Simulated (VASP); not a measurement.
# ZnAu (Pm-3m) in VASP: further runs

One crystal, ZnAu, is run at these levels: PBE; tasks: single point.

Program: VASP 6.6.1. These are calculated values, not measurements. Logs are shortened: lines on timing, memory, paths and dates and some standing lists are left out, and cuts for length are marked.

### 1 The structure

Symmetry: Pm-3m, No. 221, cubic system. The conventional cell has a = 3.147 Å, b = 3.147 Å, c = 3.147 Å, α = 90.00°, β = 90.00°, γ = 90.00°. Au (site symmetry m-3m) is surrounded by 8 Zn at 2.73 Å. Zn (site symmetry m-3m) has 8 Au at 2.73 Å as nearest neighbours.

### 2 Single point, PBE

Input file INCAR:

```
SYSTEM = ZnAu
PREC     = Accurate       ! precision mode
ENCUT    = 200            ! plane-wave cutoff, eV
EDIFF    = 1E-6           ! SCF threshold, eV
ISMEAR   = 0              ! smearing method
SIGMA    = 0.2            ! smearing width, eV
LREAL    = .FALSE.        ! projectors in reciprocal space
LASPH    = .TRUE.         ! aspherical terms in the spheres
NELM     = 100            ! most SCF steps
ALGO     = Normal         ! electronic algorithm
ISIF     = 2              ! what is computed and relaxed
LWAVE    = .FALSE.        ! write WAVECAR
LCHARG   = .FALSE.        ! write CHGCAR
GGA      = PE             ! functional
NBANDS   = 18             ! bands
ADDGRID  = .FALSE.
```

Input file KPOINTS:

```
regular mesh
0
G
  8 8 8
  0 0 0
```

Input file POSCAR:

```
ZnAu
1.0
    3.1470000000      0.0000000000      0.0000000000
    0.0000000000      3.1470000000      0.0000000000
    0.0000000000      0.0000000000      3.1470000000
Au Zn
1 1
Direct
    0.0000000000      0.0000000000      0.0000000000
    0.5000000000      0.5000000000      0.5000000000
```

Potentials or basis: VASP PAW PBE potentials, release 64 (Au, Zn).

Run with:

```bash
$ cat potpaw_PBE.64/Au/POTCAR potpaw_PBE.64/Zn/POTCAR > POTCAR
$ mpirun -np 1 vasp_std > vasp.out
```

OUTCAR:

```text
SYSTEM = ZnAu
   PREC = Accurate
   ENCUT = 200
   EDIFF = 1E-6
   ISMEAR = 0
   LREAL = .FALSE.
   LASPH = .TRUE.
   NELM = 100
   ISIF = 2
   GGA = PE

 Found     35 irreducible k-points:

 Following reciprocal coordinates:
            Coordinates               Weight
  0.000000  0.000000  0.000000      1.000000
  0.125000  0.000000  0.000000      6.000000
  0.250000  0.000000  0.000000      6.000000
  0.375000  0.000000  0.000000      6.000000
  0.500000  0.000000  0.000000      3.000000
  0.125000  0.125000  0.000000     12.000000
   k-points           NKPTS =     35   k-points in BZ     NKDIM =     35   number of bands    NBANDS=     18
   number of dos      NEDOS =    301   number of ions     NIONS =      2
   total plane-waves  NPLWV =   4096
   dimension x,y,z NGX =    16 NGY =   16 NGZ =   16
   dimension x,y,z NGXF=    32 NGYF=   32 NGZF=   32
   ions per type =               1   1
   NGX,Y,Z   is equivalent  to a cutoff of   8.45,  8.45,  8.45 a.u.
   NGXF,Y,Z  is equivalent  to a cutoff of  16.90, 16.90, 16.90 a.u.
 SYSTEM =  ZnAu
   PREC   = accura    normal or accurate (medium, high low for compatibility)
   ISTART =      0    job   : 0-new  1-cont  2-samecut
   ICHARG =      2    charge: 1-file 2-atom 10-const
   ISPIN  =      1    spin polarized calculation?
   LNONCOLLINEAR =      F non collinear calculations
   LSORBIT =      F    spin-orbit coupling
   LASPH  =      T    aspherical Exc in radial PAW
   ENCUT  =  200.0 eV  14.70 Ry    3.83 a.u.   3.63  3.63  3.63*2*pi/ulx,y,z
   NELM   =    100;   NELMIN=  2; NELMDL= -5     # of ELM steps
   EDIFF  = 0.1E-05   stopping-criterion for ELM
[... 8 lines left out ...]
   TEBEG  =    0.0;   TEEND  =   0.0 temperature during run
   PSTRESS=    0.0 pullay stress
   NELECT =      23.0000    total number of electrons
   NUPDOWN=      -1.0000    fix difference up-down
   EMIN   =  10.00;   EMAX   =-10.00  energy-range for DOS
   EFERMI =   0.00;   METHOD = LEGACY
   ISMEAR =     0;   SIGMA  =   0.20  broadening in eV -4-tet -1-fermi 0-gaus
   EFERMI_NEDOS =   21; number of points for ismear=-14 and -15
   IALGO  =     38    algorithm
   IMIX   =      4    mixing-type and parameters
     AMIX     =   0.40;   BMIX     =  1.00
     AMIX_MAG =   1.60;   BMIX_MAG =  1.00
  volume/ion in A,a.u.               =      15.58       105.16
  Fermi-wavevector in a.u.,A,eV,Ry     =   1.479406  2.795672 29.778283  2.188642
  Thomas-Fermi vector in A             =   2.593568
   LORBIT       =      0    0 simple, 1 ext, 2 COOP (PROOUT), +10 PAW based schemes
   GGA     = PE    functional components
   LHFCALC =     F    Hartree Fock is set to
   AEXX    =    0.0000 exact exchange contribution
   IVDW    =     0    specifies the selected vdW correction
   LEPSILON=     F    determine dielectric tensor
   LRPA    =     F    only Hartree local field effects (RPA)
 non-spin polarized calculation
 Gauss-broadening in eV      SIGMA  =   0.20
  energy-cutoff  :      200.00
  volume of cell :       31.17
 maximum number of plane-waves:       211
 NGX is ok and might be reduce to    16
   NGX =  7   NGY =  7   NGZ =  7

 number of electron      22.9999732 magnetization

 Free energy of the ion-electron system (eV)
  ---------------------------------------------------
  ext. energy  EPLUGINS =         0.00000000
  ---------------------------------------------------
  free energy    TOTEN  =        -4.17495386 eV

  energy without entropy =       -4.16761256  energy(sigma->0) =       -4.17128321

 E-fermi :   6.9912     XC(G=0): -12.3584

 val. band max:        6.7695991101   @ k =   0.5000   0.3750   0.2500
 cond. band min:       7.1537668441   @ k =   0.3750   0.3750   0.1250
 fundamental gap:      0.3841677340
 Fermi energy:         6.9911735648

 k-point     1 :       0.0000    0.0000    0.0000
  band No.  band energies     occupation
      1      -3.5210      2.00000
      2      -1.5851      2.00000
      3      -1.5851      2.00000
      4      -0.9184      2.00000
      5      -0.9184      2.00000
      6      -0.9184      2.00000
      7       1.5027      2.00000
      8       1.5027      2.00000
      9       3.2241      2.00000
     10       3.2241      2.00000
     11       3.2241      2.00000
     12      12.0928      0.00000
     13      12.0928      0.00000
     14      12.0928      0.00000
     15      15.8437      0.00000
     16      19.2706      0.00000
     17      19.2706      0.00000
     18      25.4956      0.00000

 k-point     2 :       0.1250    0.0000    0.0000
  band No.  band energies     occupation
      1      -3.2452      2.00000
      2      -1.5097      2.00000
      3      -1.4926      2.00000
      4      -0.8971      2.00000
      5      -0.8775      2.00000
      6      -0.8775      2.00000
      7       1.4758      2.00000
      8       1.5906      2.00000
      9       3.0634      2.00000
     10       3.0634      2.00000
     11       3.2123      2.00000
     12      10.2676      0.00000
     13      12.6024      0.00000
     14      12.6024      0.00000
     15      16.8035      0.00000
     16      19.0446      0.00000
     17      20.6407      0.00000
     18      25.2715      0.00000

 k-point     3 :       0.2500    0.0000    0.0000
  band No.  band energies     occupation
      1      -2.4608      2.00000
      2      -1.4241      2.00000
      3      -1.3332      2.00000
      4      -1.0204      2.00000
      5      -1.0204      2.00000
      6      -0.8927      2.00000
      7       1.3546      2.00000
      8       1.7515      2.00000
      9       2.6190      2.00000
     10       2.6190      2.00000
     11       3.1743      2.00000
     12       7.5731      0.00004
     13      13.9709      0.00000
     14      13.9709      0.00000
     15      17.4012      0.00000
     16      18.4035      0.00000
     17      23.2558      0.00000
     18      23.6169      0.00000

 k-point     4 :       0.3750    0.0000    0.0000
  band No.  band energies     occupation
      1      -1.4182      2.00000
      2      -1.3023      2.00000
      3      -1.0218      2.00000
      4      -1.0019      2.00000
      5      -1.0019      2.00000
      6      -0.8289      2.00000
      7       1.2658      2.00000
      8       1.7758      2.00000
      9       2.2533      2.00000
     10       2.2533      2.00000
     11       3.1524      2.00000
     12       5.4712      2.00000
     13      15.9386      0.00000
     14      15.9386      0.00000
     15      17.8295      0.00000
     16      17.9061      0.00000
     17      20.8475      0.00000
     18      20.9288      0.00000

 k-point     5 :       0.5000    0.0000    0.0000
  band No.  band energies     occupation
      1      -1.2303      2.00000
      2      -1.0445      2.00000
      3      -0.9970      2.00000
      4      -0.9970      2.00000
      5      -0.6987      2.00000
      6      -0.4183      2.00000
      7       1.2292      2.00000
      8       1.5347      2.00000
      9       2.1107      2.00000
     10       2.1107      2.00000
     11       3.1866      2.00000
     12       4.7178      2.00000
     13      17.6214      0.00000
     14      18.2853      0.00000
     15      18.2853      0.00000
     16      18.3229      0.00000
     17      18.3229      0.00000
     18      18.5258      0.00000

 k-point     6 :       0.1250    0.1250    0.0000
  band No.  band energies     occupation
      1      -2.9794      2.00000
      2      -1.4568      2.00000
      3      -1.4295      2.00000
      4      -0.9563      2.00000
      5      -0.9313      2.00000
      6      -0.8885      2.00000
      7       1.5075      2.00000
      8       1.6011      2.00000
      9       2.8456      2.00000
     10       2.9490      2.00000
     11       3.1765      2.00000
     12      10.5298      0.00000
     13      10.9387      0.00000
     14      13.0742      0.00000
     15      17.7540      0.00000
     16      20.0527      0.00000
     17      20.8270      0.00000
     18      23.5942      0.00000

 [... further k-points ...]
[... 5 lines left out ...]
  --------------------------------------------------------------------------------------
  -------------------------------------------------------------------------------------
  Total      -10.4117029    -10.4117029    -10.4117029      0.0000000      0.0000000     -0.0000000
  in kB     -535.2320593   -535.2320593   -535.2320593      0.0000000      0.0000000     -0.0000000
  external PRESSURE =    -535.2320593 kB  Pullay stress =       0.0000000 kB

 VOLUME and BASIS-vectors are now :
 -----------------------------------------------------------------------------
  energy-cutoff  :      200.00
  volume of cell :       31.17
      direct lattice vectors                 reciprocal lattice vectors
     3.147000000  0.000000000  0.000000000     0.317762949  0.000000000  0.000000000
     0.000000000  3.147000000  0.000000000     0.000000000  0.317762949  0.000000000
     0.000000000  0.000000000  3.147000000     0.000000000  0.000000000  0.317762949

 POSITION                                       TOTAL-FORCE (eV/Angst)
 -----------------------------------------------------------------------------------
      0.00000      0.00000      0.00000         0.000000      0.000000      0.000000
      1.57350      1.57350      1.57350         0.000000      0.000000      0.000000
 -----------------------------------------------------------------------------------
    total drift:                                0.000000      0.000000      0.000000

  FREE ENERGIE OF THE ION-ELECTRON SYSTEM (eV)
  ---------------------------------------------------
  free  energy   TOTEN  =        -4.1749538553 eV

  energy  without entropy=       -4.1676125609  energy(sigma->0) =       -4.17128321
```

Run time: 10 s. Hardware: 1 thread of AMD EPYC, shared host; peak memory 0.08 GiB.

The run converged, but a check on its numbers failed (symmetry, net force, bounds or a known fault of this set-up), so they aren't taken as properties of the crystal.

Caveat: the cutoff lies under the usual one of these potentials, so the numbers hold a large basis-set error; the pressure on the cell as given is tens of GPa.

(Continued in part 2 of 2.)
